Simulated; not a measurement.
## How much do the gradients of KCSN depend on the method?

Cell: a COD entry whose atoms were relaxed with PBE, the cell held.

Space group Pbcm (No. 57); a = 6.6600, b = 6.6350, c = 7.5800 Å.

| site | Wyckoff | site symmetry | x | y | z |
| --- | --- | --- | --- | --- | --- |
| K | 4c | 2.. | 0.1985 | 0.7500 | 0.0000 |
| C | 4d | ..m | 0.2318 | 0.2881 | 0.7500 |
| S | 4d | ..m | 0.3998 | 0.1084 | 0.7500 |
| N | 4d | ..m | 0.1092 | 0.4184 | 0.7500 |

One atom of each set is listed.

First run. Method: Kohn–Sham DFT, PBE, plane waves and PAW, scalar-relativistic, 420 eV cutoff, Γ-centred 4×4×4 k-points, Fermi–Dirac smearing 0.02 eV.

```csv
site,V_zz (10²¹ V/m²),η
K,-0.39,0.08
C,-3.23,0.00
S,21.8,0.02
N,-4.29,0.04
```

Second run. The same atoms and settings, except that the functional is r2SCAN and the cutoff is 500 eV.

Problem. What does the second run give?

Solution. 

```tsv
site	V_zz	η	change of V_zz
K	-0.43	0.13	-0.04
C	-3.59	0.01	-0.36
S	22.1	0.00	+0.33
N	-4.30	0.02	-0.01
```

The largest change of V_zz is on C, from -3.23 to -3.59. In per cent, |V_zz| changes by +11 on C, +1 on S, 0 on N (all sites that start above 0.5).

The database positions were far from equilibrium, so the relaxed structure may not be the compound's real one.
For the second run: The largest force is 0.8 eV/Å, so the atoms aren't at the calculated equilibrium and relaxing them would move these values.

Run times: of two timed runs behind this (inputs of 16 atoms), the shorter took 2.1 min of wall time and the longer 4.6 min, on one thread of Intel Xeon Platinum 8488C (Sapphire Rapids). Launch command: `dft run input.yaml --threads 1 --pin off --max-ram 2560MiB --backend cpu --events-out ev --progress --plain --runs-dir out`. The hosts were shared with other jobs. The program was a development build.
